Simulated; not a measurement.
## Band structure of SrGaGeH

```yaml
crystal:
  lattice:
    - [4.22210, 0.00000, 0.00000]
    - [-2.11105, 3.65645, 0.00000]
    - [0.00000, 0.00000, 4.96910]
  atoms:
    - { symbol: Sr, position: [0.00000, 0.00000, 0.00000] }
    - { symbol: Ga, position: [0.66667, 0.33333, 0.55850] }
    - { symbol: Ge, position: [0.33333, 0.66667, 0.44020] }
    - { symbol: H, position: [0.66667, 0.33333, 0.90560] }
```

Atom numbers follow the list: Sr1, Ga2, Ge3, H4.

The cell is COD entry 4124013, as deposited and not checked against the literature; nothing was relaxed.

These are results of DFT, PBEsol, all-electron LAPW, scalar-relativistic, not measurements.

Settings: a Γ-centred 8×8×6 k mesh, Fermi–Dirac smearing of 0.03 eV, basis error target 1 meV/atom, no spin polarisation.

Points in fractions of the reciprocal vectors of this cell: Γ (0, 0, 0), M (0.5, 0, 0), K (0.333, 0.333, 0), A (0, 0, 0.5), L (0.5, 0, 0.5), H (0.333, 0.333, 0.5). The path runs Γ–M–K–Γ–A–L–H–A–L. Energies are in eV from the top of the valence band; (×n) counts levels within 4 meV of each other, which need not be degenerate by symmetry.

(1) Is there a gap, and where are the band edges?

(2) List the levels between -8 and 4 eV at the symmetry points.

## Answers

(1) 0.42 eV, direct at A (0, 0, 0.5).

(2) 
Γ: -4.89, -1.80, -0.63 (×2), 0.65, 3.36 (×2)
M: -7.23, -3.43, -1.67, -0.82, 0.47, 1.64, 2.73, 3.20
K: -7.96, -7.37, -3.88, -3.00, -0.88, 0.85, 2.57, 3.99
A: -6.44, -0.11 (×2), 0.00, 0.42, 1.79 (×2), 2.86 (×2), 3.22
L: -6.67, -4.35, -2.02, -1.76, 1.34, 3.15
H: -7.24, -4.16, -3.17, -1.40, 2.27, 3.89

Run time: the run behind this (4 atoms in its input) took 2.8 min of wall time on one thread of Arm Neoverse V2, with a peak memory of 0.6 GiB. The command was `dft run input.yaml --threads 1 --pin off --max-ram 4096MiB --backend cpu --events-out ev --progress --plain --runs-dir out`. The host was shared, and the program was a development build.
